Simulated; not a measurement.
## Be₅Fe — coordination and Be-9 quadrupole coupling

Cell: a computed structure from the Materials Project (it need not be an observed phase).

```cif
data_Be5Fe
_symmetry_space_group_name_H-M 'F-43m'
_symmetry_Int_Tables_number 216
_cell_length_a 5.8386
_cell_length_b 5.8386
_cell_length_c 5.8386
_cell_angle_alpha 90.000
_cell_angle_beta 90.000
_cell_angle_gamma 90.000
loop_
_atom_site_label
_atom_site_type_symbol
_atom_site_symmetry_multiplicity
_atom_site_Wyckoff_symbol
_atom_site_fract_x
_atom_site_fract_y
_atom_site_fract_z
Be1 Be 16 e 0.3758 0.6242 0.1242
Be5 Be 4 b 0.5000 0.5000 0.5000
Fe Fe 4 c 0.7500 0.2500 0.7500
```

One atom of each set is listed; the run and its k-mesh use a cell of 6 atoms with edges of 4.13, 4.13, 4.13 Å.

The numbers come from a DFT calculation (PBE, plane waves and PAW, scalar-relativistic, collinear spin, 420 eV cutoff, Γ-centred 8×8×8 k-points, Fermi–Dirac smearing 0.05 eV). Start moments as typed (μB): 3 on each Fe, none on the rest.

Q(Be-9) = 52.88 mb.

(1) Order the Be environments from the weakest to the strongest quadrupole coupling.
A. Be1: 9 Be at 2.05–2.42 Å, 3 Fe at 2.42 Å
B. Be5: 12 Be at 2.42 Å, 4 Fe at 2.53 Å

Results:

(1) B (0 MHz, η = –), A (0.206 MHz, η = 0.00).

An axis of threefold or higher order runs through Be1, so V_zz lies along it and η is zero. Be5 sits on a cubic site, where every gradient vanishes.

With no gap above 0.1 eV, as in a metal, the gradients converge slowly in k; expect changes of a tenth or more on a denser mesh. The magnetic order is the one that the run reached from its start moments, not necessarily the measured one.

The run behind this (6 atoms in its input) took 22 s of wall time on one thread of Arm Neoverse N1. The command was `dft run input.yaml --threads 1 --pin off --max-ram 2560MiB --backend cpu --events-out ev --progress --plain --runs-dir out`. The host was shared with other jobs. The program was a development build.
